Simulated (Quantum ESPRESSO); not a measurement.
Runs of Quantum ESPRESSO 7.5 on NbW. The structure is orthorhombic, space group Cmmm (No. 65). The conventional cell has a = 3.235 Å, b = 4.547 Å, c = 4.598 Å, α = 90.00°, β = 90.00°, γ = 90.00°. W (site symmetry mmm) has 4 W at 2.79 Å and 4 Nb at 2.81 Å as nearest neighbours. Nb (site symmetry mmm) is surrounded by 4 Nb at 2.79 Å and 4 W at 2.81 Å. The cell comes from a database or a generator and needn't be the stable form of this composition.

```tsv
task	level	potentials or basis	cell	form of the LDA correlation	gap on the mesh (eV)	pressure (GPa)	V0 of scaled cells (Å³/atom)	B0 (GPa)
equation of state	LDA	GBRV 1.5 LDA	as given	PZ81	-	-	16.13	263
single point	PBEsol	GBRV 1.5 PBEsol	atoms moved at random, drawn with an rms of 0.05 Å	-	none	-6.8	-	-
single point	PBEsol	GBRV 1.5 PBEsol	as given	-	none	-6.9	-	-
band structure	PBEsol	GBRV 1.5 PBEsol	as given	-	none	-6.9	-	-
equation of state	PBEsol	GBRV 1.5 PBEsol	as given	-	-	-	(a)	251
```

Alike in all rows: no spin polarisation; k mesh 10 × 10 × 6; cutoff (eV) 762; smearing fermi-dirac 0.05 eV.

Fill in the values left out.

(a) 16.43.

Caveats: the cell was scaled at fixed shape and fractional positions, which overstates the stiffness of a crystal with free parameters, most of all of layers and chains (some runs); spin-orbit coupling is left out, which moves the levels of the heavy elements (some runs).

A k mesh can miss the band edges, and the runs leave out spin-orbit coupling on Nb, W.

A gap of «none» marks a metal or a gap under the smearing width.

Wall time of the runs with 2 atoms in the input: PBEsol band structure, 48 s; PBEsol single point (2 runs), 50 to 76 s each; PBEsol equation of state, 3.6 min; LDA equation of state, 3.7 min. They ran on 2 MPI ranks of Arm Neoverse V2. Launch command of the longest: `OMP_NUM_THREADS=1 mpirun -n 2 pw.x -nk 2 -in pw.in > pw.out`. The times give a sense of scale, and aren't a controlled comparison. The hosts were shared with other jobs.
